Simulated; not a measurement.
# GaP (zinc blende): energy and pressure against volume

The task, for GaP (zinc blende): map energy and pressure against volume; the runs are single point and phonons.

Computed with an electronic-structure code (DFT LDA, scalar-relativistic, plane waves, PAW, unless a step's input says otherwise).

**Experimental background.**

“Phosphorous dimerization in GaP at high pressure”, 2017, arxiv:1709.06667 reports, for a bulk crystal of GaP: bulk modulus 87.5 ± 0.6 GPa.

From “Stacking defects in GaP nanowires: Electronic structure and optical properties”, 2018, arxiv:1810.01194, for a bulk crystal of GaP at 10 K: band gap 2.34 eV (indirect).

The results are compared with them further down.

### 1 The structure to begin with

Symmetry: F-43m, No. 216, cubic system. Conventional cell: a = 5.522 Å, b = 5.522 Å, c = 5.522 Å, α = 90.00°, β = 90.00°, γ = 90.00°. Ga (site symmetry -43m) has 4 P at 2.39 Å as nearest neighbours. P (site symmetry -43m) has 4 Ga at 2.39 Å as nearest neighbours.

Coordinates:

```
CELL_PARAMETERS angstrom
0.00000 2.76086 2.76086
2.76086 0.00000 2.76086
2.76086 2.76086 0.00000
ATOMIC_POSITIONS crystal
Ga 0.00000 0.00000 0.00000
P 0.25000 0.25000 0.25000
```

### 2 Volume × 1.04

input.yaml

```yaml
crystal:
  lattice:
    - [0.0, 2.7608593754, 2.7608593754]
    - [2.7608593754, 0.0, 2.7608593754]
    - [2.7608593754, 2.7608593754, 0.0]
  atoms:
    - { symbol: Ga, position: [0.0, 0.0, 0.0] }
    - { symbol: P, position: [0.25, 0.25, 0.25] }
scf:
  occupations: { method: fixed }
output:
  forces: true
  stress: true
  eigenvalues: true
  write_density: true
  write_potential: true
  elf: true
  volumetric_format: npy
hamiltonian:
  xc: lda
basis:
  ecutwfc: 500
kpoints:
  mp_grid: { grid: [10, 10, 10] }
```

Command:

```sh
> dft run input.yaml --threads 4 --pin off --max-ram 10240MiB --backend cpu --events-out ev --progress --plain --runs-dir out
```

The log of the run, cut to the lines that bear on the results:

```text
Warning: RAYON_NUM_THREADS=4 ignored (pool sized by the plan → 4); use --threads N
[...]
Pseudopotentials: kind: paw
Pseudopotential: Ga, paw, valence charge 13, recommended cutoff 420 eV (normal), Ga.paw
Pseudopotential: P, paw, valence charge 5, recommended cutoff 420 eV (normal), P.paw
Functional definition: SPW92
[...]
Crystal: 2 atoms, lattice volume = 42.088 Å³
Basis set: ecut = 500 eV, 1067 PW (Γ)
Bands: 13, of which v1, the nominal top of the filled ones, is band 9 counted from 1 (8 counted from 0)
Symmetry: 24 space group operations
Space group: F-43m (ITA 216), of the structure as read, at distance tolerance 3.5e-5 Å
k-points: 47 of 1000 (time reversal used)
[...]
SCF iter   1: F=—  HF=-4433.722563 eV  |F-HF|=—  |Δ(HF+E_count)|=         —  Δρ=6.38e-3  dr2=1.87e-2  ethr=1.77e-3  ⟨swp⟩=5.0  Hψ=3244  notcnv=0  defer=84
[...]
SCF iter   6: F=-4433.715863 eV  HF=-4433.715863 eV  |F-HF|=1.04e-8  |Δ(HF+E_count)|=   1.96e-8  Δρ=4.62e-6  dr2=1.07e-8  ethr=5.56e-10  ⟨swp⟩=12.7  Hψ=5195  notcnv=0
[...]
SCF converged after 6 iterations
Free energy (F): -4433.715863 eV
[...]
E sigma→0 (E₀):  -4433.715863 eV
Fermi energy:    6.357771 eV
[...]
--- Forces (eV/Å), atoms counted from 1 ---
  atom   1  Ga     0.00000000    -0.00000000    -0.00000000
  atom   2  P     -0.00000000     0.00000000     0.00000000
[...]
--- Stress (GPa, compression-positive) ---
       -5.503289       0.000000      -0.000000
        0.000000      -5.503289       0.000000
       -0.000000       0.000000      -5.503289
  P = ⅓ Tr σ = -5.5033 GPa (-55.033 kbar)
--- Band table (eV; the first three rows and the last of 47) ---
  k-point 0: bands = ["-8.2625", "-8.2625", "-8.2625", "-8.1754", "-8.1754", "-5.8752", "6.3578", "6.3578", "6.3578", "7.6496", "10.1519", "10.1519", "10.1519"]
[...]
```

Wall time 1.1 s (4 threads of Arm Neoverse V2, shared host); peak memory 0.35 GiB.

Axes a, b and c in the maps are those of this run's conventional cell (a, b, c = 5.522, 5.522, 5.522 Å).

Density in a lattice plane of the grid's cell (edges 5.52 and 5.52 Å, at 0.000 of the third edge), which holds Ga.

Values in e/Å³, 12 rows by 12 columns:
```
 7.53  1.73  0.34  0.14  0.07  0.04  0.03  0.04  0.07  0.14  0.34  1.71
 0.45  0.34  0.22  0.16  0.10  0.07  0.05  0.07  0.10  0.16  0.23  0.34
 0.13  0.14  0.16  0.17  0.16  0.14  0.13  0.14  0.16  0.15  0.16  0.14
 0.05  0.07  0.10  0.16  0.22  0.34  0.45  0.34  0.23  0.16  0.10  0.07
 0.03  0.04  0.07  0.14  0.34  1.73  7.53  1.71  0.34  0.14  0.07  0.04
 0.02  0.03  0.05  0.13  0.45  7.53 52.31  7.53  0.45  0.13  0.05  0.03
 0.03  0.04  0.07  0.14  0.34  1.71  7.53  1.73  0.34  0.14  0.07  0.04
 0.05  0.07  0.10  0.16  0.23  0.34  0.45  0.34  0.22  0.16  0.10  0.07
 0.13  0.14  0.16  0.15  0.16  0.14  0.13  0.14  0.16  0.17  0.16  0.14
 0.45  0.34  0.23  0.16  0.10  0.07  0.05  0.07  0.10  0.16  0.22  0.34
 7.53  1.71  0.34  0.14  0.07  0.04  0.03  0.04  0.07  0.14  0.34  1.73
52.31  7.53  0.45  0.13  0.05  0.03  0.02  0.03  0.05  0.13  0.45  7.53
```
Columns run along the first of these edges and rows up along the second, over one cell in 12 and 12 even steps from the bottom left corner. Atoms in the plane (fractional): Ga at (0.00, 0.00), Ga at (0.50, 0.50).

ELF in the same plane.

Values, 12 rows by 12 columns:
```
0.07 0.18 0.30 0.33 0.15 0.05 0.02 0.05 0.15 0.33 0.30 0.18
0.25 0.30 0.47 0.48 0.32 0.15 0.08 0.15 0.32 0.48 0.47 0.30
0.25 0.33 0.48 0.53 0.48 0.33 0.25 0.33 0.48 0.53 0.48 0.33
0.08 0.15 0.32 0.48 0.47 0.30 0.25 0.30 0.47 0.48 0.32 0.15
0.02 0.05 0.15 0.33 0.30 0.18 0.07 0.18 0.30 0.33 0.15 0.05
0.01 0.02 0.08 0.25 0.25 0.07 0.43 0.07 0.25 0.25 0.08 0.02
0.02 0.05 0.15 0.33 0.30 0.18 0.07 0.18 0.30 0.33 0.15 0.05
0.08 0.15 0.32 0.48 0.47 0.30 0.25 0.30 0.47 0.48 0.32 0.15
0.25 0.33 0.48 0.53 0.48 0.33 0.25 0.33 0.48 0.53 0.48 0.33
0.25 0.30 0.47 0.48 0.32 0.15 0.08 0.15 0.32 0.48 0.47 0.30
0.07 0.18 0.30 0.33 0.15 0.05 0.02 0.05 0.15 0.33 0.30 0.18
0.43 0.07 0.25 0.25 0.08 0.02 0.01 0.02 0.08 0.25 0.25 0.07
```
Columns run along the first of these edges and rows up along the second, over one cell in 12 and 12 even steps from the bottom left corner. Atoms in the plane (fractional): Ga at (0.00, 0.00), Ga at (0.50, 0.50).

Both are smooth fields of the valence electrons: close to the nuclei they are not physical.

The highest ELF values outside the cores: 0.91 on the P–Ga line, 0.9 Å from P.

### 3 Volume × 1.0

input.yaml

```yaml
crystal:
  lattice:
    - [0.0, 2.725, 2.725]
    - [2.725, 0.0, 2.725]
    - [2.725, 2.725, 0.0]
  atoms:
    - { symbol: Ga, position: [0.0, 0.0, 0.0] }
    - { symbol: P, position: [0.25, 0.25, 0.25] }
scf:
  occupations: { method: fixed }
output:
  forces: true
  stress: true
  eigenvalues: true
hamiltonian:
  xc: lda
basis:
  ecutwfc: 500
kpoints:
  mp_grid: { grid: [10, 10, 10] }
```

Command:

```sh
> dft run input.yaml --threads 4 --pin off --max-ram 10240MiB --backend cpu --events-out ev --progress --plain --runs-dir out
```

The log of the run, cut to the lines that bear on the results:

```text
Warning: RAYON_NUM_THREADS=4 ignored (pool sized by the plan → 4); use --threads N
[...]
Pseudopotentials: kind: paw
Pseudopotential: Ga, paw, valence charge 13, recommended cutoff 420 eV (normal), Ga.paw
Pseudopotential: P, paw, valence charge 5, recommended cutoff 420 eV (normal), P.paw
Functional definition: SPW92
[...]
Crystal: 2 atoms, lattice volume = 40.470 Å³
Basis set: ecut = 500 eV, 965 PW (Γ)
Bands: 13, of which v1, the nominal top of the filled ones, is band 9 counted from 1 (8 counted from 0)
Symmetry: 24 space group operations
Space group: F-43m (ITA 216), of the structure as read, at distance tolerance 3.4e-5 Å
k-points: 47 of 1000 (time reversal used)
[...]
SCF iter   1: F=—  HF=-4433.764458 eV  |F-HF|=—  |Δ(HF+E_count)|=         —  Δρ=6.36e-3  dr2=1.73e-2  ethr=1.77e-3  ⟨swp⟩=5.0  Hψ=3261  notcnv=0  defer=88
[...]
SCF iter   6: F=-4433.757992 eV  HF=-4433.757992 eV  |F-HF|=7.34e-9  |Δ(HF+E_count)|=   1.75e-8  Δρ=4.20e-6  dr2=8.21e-9  ethr=5.56e-10  ⟨swp⟩=9.2  Hψ=3777  notcnv=0
[...]
SCF converged after 6 iterations
Free energy (F): -4433.757992 eV
[...]
E sigma→0 (E₀):  -4433.757992 eV
Fermi energy:    6.842331 eV
[...]
--- Forces (eV/Å), atoms counted from 1 ---
  atom   1  Ga     0.00000000    -0.00000000    -0.00000000
  atom   2  P     -0.00000000     0.00000000    -0.00000000
[...]
--- Stress (GPa, compression-positive) ---
       -2.730047      -0.000000      -0.000000
       -0.000000      -2.730047       0.000000
       -0.000000       0.000000      -2.730047
  P = ⅓ Tr σ = -2.7300 GPa (-27.300 kbar)
--- Band table (eV; the first three rows and the last of 47) ---
  k-point 0: bands = ["-7.8405", "-7.8405", "-7.8405", "-7.7422", "-7.7422", "-5.6782", "6.8423", "6.8423", "6.8423", "8.4542", "10.6301", "10.6301", "10.6301"]
[...]
```

Wall time 0.83 s (4 threads of Arm Neoverse V2, shared host); peak memory 0.34 GiB.

### 4 Volume × 0.96

Changes to input.yaml since step 3:

```diff
@@ -2,5 +2,5 @@
   lattice:
-    - [0.0, 2.725, 2.725]
-    - [2.725, 0.0, 2.725]
-    - [2.725, 2.725, 0.0]
+    - [0.0, 2.688171161, 2.688171161]
+    - [2.688171161, 0.0, 2.688171161]
+    - [2.688171161, 2.688171161, 0.0]
   atoms:
```

Command:

```sh
> dft run input.yaml --threads 4 --pin off --max-ram 10240MiB --backend cpu --events-out ev --progress --plain --runs-dir out
```

The log of the run, cut to the lines that bear on the results:

```text
Warning: RAYON_NUM_THREADS=4 ignored (pool sized by the plan → 4); use --threads N
[...]
Pseudopotentials: kind: paw
Pseudopotential: Ga, paw, valence charge 13, recommended cutoff 420 eV (normal), Ga.paw
Pseudopotential: P, paw, valence charge 5, recommended cutoff 420 eV (normal), P.paw
Functional definition: SPW92
[...]
Crystal: 2 atoms, lattice volume = 38.851 Å³
Basis set: ecut = 500 eV, 965 PW (Γ)
Bands: 13, of which v1, the nominal top of the filled ones, is band 9 counted from 1 (8 counted from 0)
Symmetry: 24 space group operations
Space group: F-43m (ITA 216), of the structure as read, at distance tolerance 3.4e-5 Å
k-points: 47 of 1000 (time reversal used)
[...]
SCF iter   1: F=—  HF=-4433.774785 eV  |F-HF|=—  |Δ(HF+E_count)|=         —  Δρ=6.37e-3  dr2=1.58e-2  ethr=1.77e-3  ⟨swp⟩=5.0  Hψ=3265  notcnv=0  defer=89
[...]
SCF iter   6: F=-4433.768637 eV  HF=-4433.768637 eV  |F-HF|=3.98e-9  |Δ(HF+E_count)|=   1.12e-8  Δρ=3.92e-6  dr2=4.26e-9  ethr=5.31e-10  ⟨swp⟩=7.4  Hψ=4001  notcnv=0
[...]
SCF converged after 6 iterations
Free energy (F): -4433.768637 eV
[...]
E sigma→0 (E₀):  -4433.768637 eV
Fermi energy:    7.368974 eV
[...]
--- Forces (eV/Å), atoms counted from 1 ---
  atom   1  Ga     0.00000000    -0.00000000    -0.00000000
  atom   2  P     -0.00000000    -0.00000000     0.00000000
[...]
--- Stress (GPa, compression-positive) ---
        0.754204      -0.000000      -0.000000
        0.000000       0.754204       0.000000
       -0.000000       0.000000       0.754204
  P = ⅓ Tr σ = 0.7542 GPa (7.542 kbar)
--- Band table (eV; the first three rows and the last of 47) ---
  k-point 0: bands = ["-7.3913", "-7.3913", "-7.3913", "-7.2800", "-7.2800", "-5.4660", "7.3690", "7.3690", "7.3690", "9.3207", "11.1444", "11.1444", "11.1444"]
[...]
```

Wall time 0.83 s (4 threads of Arm Neoverse V2, shared host); peak memory 0.33 GiB.

### 5 Volume × 0.92

input.yaml

```yaml
crystal:
  lattice:
    - [0.0, 2.6503045514, 2.6503045514]
    - [2.6503045514, 0.0, 2.6503045514]
    - [2.6503045514, 2.6503045514, 0.0]
  atoms:
    - { symbol: Ga, position: [0.0, 0.0, 0.0] }
    - { symbol: P, position: [0.25, 0.25, 0.25] }
scf:
  occupations: { method: fixed }
output:
  forces: true
  stress: true
  eigenvalues: true
  write_density: true
  write_potential: true
  elf: true
  volumetric_format: npy
hamiltonian:
  xc: lda
basis:
  ecutwfc: 500
kpoints:
  mp_grid: { grid: [10, 10, 10] }
```

Command:

```sh
> dft run input.yaml --threads 4 --pin off --max-ram 10240MiB --backend cpu --events-out ev --progress --plain --runs-dir out
```

The log of the run, cut to the lines that bear on the results:

```text
[...]
SCF converged after 6 iterations
Free energy (F): -4433.739787 eV
[...]
E sigma→0 (E₀):  -4433.739787 eV
Fermi energy:    7.943356 eV
[...]
--- Forces (eV/Å), atoms counted from 1 ---
  atom   1  Ga     0.00000000    -0.00000000    -0.00000000
  atom   2  P     -0.00000000     0.00000000     0.00000000
[...]
--- Stress (GPa, compression-positive) ---
        5.120487      -0.000000      -0.000000
        0.000000       5.120487       0.000000
       -0.000000       0.000000       5.120487
  P = ⅓ Tr σ = 5.1205 GPa (51.205 kbar)
--- Band table (eV; the first three rows and the last of 47) ---
  k-point 0: bands = ["-6.9125", "-6.9125", "-6.9125", "-6.7862", "-6.7862", "-5.2362", "7.9434", "7.9434", "7.9434", "10.2554", "11.6992", "11.6992", "11.6992"]
[...]
```

Run time: 1.1 s. Hardware: 4 threads of Arm Neoverse V2, shared host; peak memory 0.34 GiB.

The maps below are laid out on this run's own conventional cell (a, b, c = 5.301, 5.301, 5.301 Å).

Density in a lattice plane of the grid's cell (edges 5.30 and 5.30 Å, at 0.000 of the third edge), which holds Ga.

Ten even steps from '0' (0.02 e/Å³) to '9' (52.28 e/Å³):
```
420000000000000000000003
000000000000000000000000
000000000000000000000000
000000000000000000000000
000000000000000000000000
000000000000000000000000
000000000000000000000000
000000000000000000000000
000000000002430000000000
000000000015951000000000
000000000003420000000000
000000000000000000000000
000000000000000000000000
000000000000000000000000
000000000000000000000000
000000000000000000000000
000000000000000000000000
000000000000000000000000
430000000000000000000002
951000000000000000000015
```
Columns run along the first of these edges and rows up along the second, over one cell in 24 and 20 even steps from the bottom left corner. Atoms in the plane (fractional): Ga at (0.00, 0.00), Ga at (0.50, 0.50).

ELF in the same plane.

Ten even steps from '0' (0.01) to '9' (0.57):
```
001345432100000123554310
123456653210001135665432
444578875321112357887544
445799987543234578999754
446799998764446799999764
234578999754445799987543
112357887544444578875321
001135665432123456653110
000123554310001345432100
000012444200700244431000
000123554310001345432100
001135665432123456653210
112357887544444578875321
234578999754445799987543
446799999764446799998764
445799987543234578999754
444578875321112357887544
123456653110001135665432
001345432100000123554310
700244431000000012444200
```
Columns run along the first of these edges and rows up along the second, over one cell in 24 and 20 even steps from the bottom left corner. Atoms in the plane (fractional): Ga at (0.00, 0.00), Ga at (0.50, 0.50).

Both are smooth fields of the valence electrons: close to the nuclei they are not physical.

Outside the cores ELF peaks at 0.91 on the P–Ga line, 0.9 Å from P.

### 6 Volume × 0.88

input.yaml

```yaml
crystal:
  lattice:
    - [0.0, 2.6113238221, 2.6113238221]
    - [2.6113238221, 0.0, 2.6113238221]
    - [2.6113238221, 2.6113238221, 0.0]
  atoms:
    - { symbol: Ga, position: [0.0, 0.0, 0.0] }
    - { symbol: P, position: [0.25, 0.25, 0.25] }
scf:
  occupations: { method: fixed }
output:
  forces: true
  stress: true
  eigenvalues: true
hamiltonian:
  xc: lda
basis:
  ecutwfc: 500
kpoints:
  mp_grid: { grid: [10, 10, 10] }
```

Command:

```sh
> dft run input.yaml --threads 4 --pin off --max-ram 10240MiB --backend cpu --events-out ev --progress --plain --runs-dir out
```

The log of the run, cut to the lines that bear on the results:

```text
[...]
SCF converged after 6 iterations
Free energy (F): -4433.661469 eV
[...]
E sigma→0 (E₀):  -4433.661469 eV
Fermi energy:    8.572208 eV
[...]
--- Forces (eV/Å), atoms counted from 1 ---
  atom   1  Ga     0.00000000     0.00000000     0.00000000
  atom   2  P     -0.00000000     0.00000000    -0.00000000
[...]
--- Stress (GPa, compression-positive) ---
       10.586993       0.000000      -0.000000
       -0.000000      10.586993       0.000000
        0.000000       0.000000      10.586993
  P = ⅓ Tr σ = 10.5870 GPa (105.870 kbar)
--- Band table (eV; the first three rows and the last of 47) ---
  k-point 0: bands = ["-6.4013", "-6.4013", "-6.4013", "-6.2578", "-6.2578", "-4.9865", "8.5722", "8.5722", "8.5722", "11.2656", "12.2997", "12.2997", "12.2997"]
[...]
```

Wall time 0.78 s (4 threads of Arm Neoverse V2, shared host); peak memory 0.33 GiB.

### 7 Volume × 0.84

Changes to input.yaml since step 6:

```diff
@@ -2,5 +2,5 @@
   lattice:
-    - [0.0, 2.6113238221, 2.6113238221]
-    - [2.6113238221, 0.0, 2.6113238221]
-    - [2.6113238221, 2.6113238221, 0.0]
+    - [0.0, 2.5711432193, 2.5711432193]
+    - [2.5711432193, 0.0, 2.5711432193]
+    - [2.5711432193, 2.5711432193, 0.0]
   atoms:
```

Command:

```sh
> dft run input.yaml --threads 4 --pin off --max-ram 10240MiB --backend cpu --events-out ev --progress --plain --runs-dir out
```

The log of the run, cut to the lines that bear on the results:

```text
Warning: RAYON_NUM_THREADS=4 ignored (pool sized by the plan → 4); use --threads N
[...]
Pseudopotentials: kind: paw
Pseudopotential: Ga, paw, valence charge 13, recommended cutoff 420 eV (normal), Ga.paw
Pseudopotential: P, paw, valence charge 5, recommended cutoff 420 eV (normal), P.paw
Functional definition: SPW92
[...]
Crystal: 2 atoms, lattice volume = 33.995 Å³
Basis set: ecut = 500 eV, 869 PW (Γ)
Bands: 13, of which v1, the nominal top of the filled ones, is band 9 counted from 1 (8 counted from 0)
Symmetry: 24 space group operations
Space group: F-43m (ITA 216), of the structure as read, at distance tolerance 3.2e-5 Å
k-points: 47 of 1000 (time reversal used)
[...]
SCF iter   1: F=—  HF=-4433.525528 eV  |F-HF|=—  |Δ(HF+E_count)|=         —  Δρ=7.00e-3  dr2=1.14e-2  ethr=1.77e-3  ⟨swp⟩=5.2  Hψ=3282  notcnv=0  defer=87
[...]
SCF iter   6: F=-4433.521210 eV  HF=-4433.521210 eV  |F-HF|=3.98e-8  |Δ(HF+E_count)|=   1.78e-7  Δρ=9.76e-6  dr2=2.04e-8  ethr=5.56e-10  ⟨swp⟩=9.5  Hψ=3926  notcnv=0
[...]
SCF converged after 6 iterations
Free energy (F): -4433.521210 eV
[...]
E sigma→0 (E₀):  -4433.521210 eV
Fermi energy:    9.263477 eV
[...]
--- Forces (eV/Å), atoms counted from 1 ---
  atom   1  Ga     0.00000000    -0.00000000    -0.00000000
  atom   2  P     -0.00000000     0.00000000     0.00000000
[...]
--- Stress (GPa, compression-positive) ---
       17.434819      -0.000000      -0.000000
       -0.000000      17.434819       0.000000
       -0.000000       0.000000      17.434819
  P = ⅓ Tr σ = 17.4348 GPa (174.348 kbar)
--- Band table (eV; the first three rows and the last of 47) ---
  k-point 0: bands = ["-5.8550", "-5.8550", "-5.8550", "-5.6914", "-5.6914", "-4.7136", "9.2635", "9.2635", "9.2635", "12.3593", "12.9518", "12.9518", "12.9518"]
[...]
```

Wall time 0.75 s (4 threads of Arm Neoverse V2, shared host); peak memory 0.32 GiB.

[end of part 1 of 2]
